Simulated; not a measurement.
YbMn2Sb2:

```
Yb Sb Mn
1.0
     4.52200    0.00000    0.00000
    -2.26100    3.91617    0.00000
     0.00000    0.00000    7.43900
Yb Sb Mn
1 2 2
Direct
  0.00000 0.00000 0.00000
  0.66667 0.33333 0.74000
  0.33333 0.66667 0.26000
  0.66667 0.33333 0.38000
  0.33333 0.66667 0.62000
```

Base run:

```yaml
Program: an electronic-structure code
Functional: LDA
Potentials_or_basis: built-in PAW
Cutoff: "420 eV (not typed: the program's choice for these potentials)"
k_mesh: 5 × 5 × 3
Occupations: fermi-dirac, width 0.05 eV
Spin: non-collinear spin, ferromagnetic start, spin-orbit coupling
Starting_moments: "[[0.0, 0.0, 1.0], [0.0, 0.0, 0.0], [0.0, 0.0, 0.0], [0.0, 0.0, 4.0], [0.0, 0.0, 4.0]] μB"
```

Its results: band gap on the k mesh none (metal or under the smearing width); pressure -7.7 GPa; net moment 7.94 μB per cell; largest force 0.085 eV/Å.

Problem. The run is repeated on the same cell with these changes: functional from LDA to PBE; moments at the start from [0.0, 0.0, 1.0, 0.0, 0.0, 0.0, 0.0, 0.0, to [0.58, 0.58, 0.58, 0.0, 0.0, 0.0, 0.0, 0. What comes out?

Solution. Band gap on the k mesh none (metal or under the smearing width); pressure -1.8 GPa; net moment 8.37 μB per cell; largest force 0.541 eV/Å.

Caveats: without U or exact exchange the f levels are misplaced, which can close gaps and shift moments and volumes; only a ferromagnetic start was run, and an antiferromagnetic order may lie lower in energy; the thresholds are loose for stress; the PAW data sets come from PBE, with cores solved anew for the run's functional, which leaves a small shift of forces and pressure (some runs).

Wall-clock times with 5 atoms in the input: LDA band structure with spin-orbit coupling, 3.2 min on 2 threads of Intel Xeon 6975P-C (Granite Rapids); PBE band structure with spin-orbit coupling, 16 min on 2 threads of Arm Neoverse V2. Launch command: `dft run input.yaml --threads 2 --pin off --max-ram 5632MiB --backend cpu --events-out ev --progress --plain --runs-dir out`. Each time covers all that its run computed. The hosts were shared, and the program was a development build.
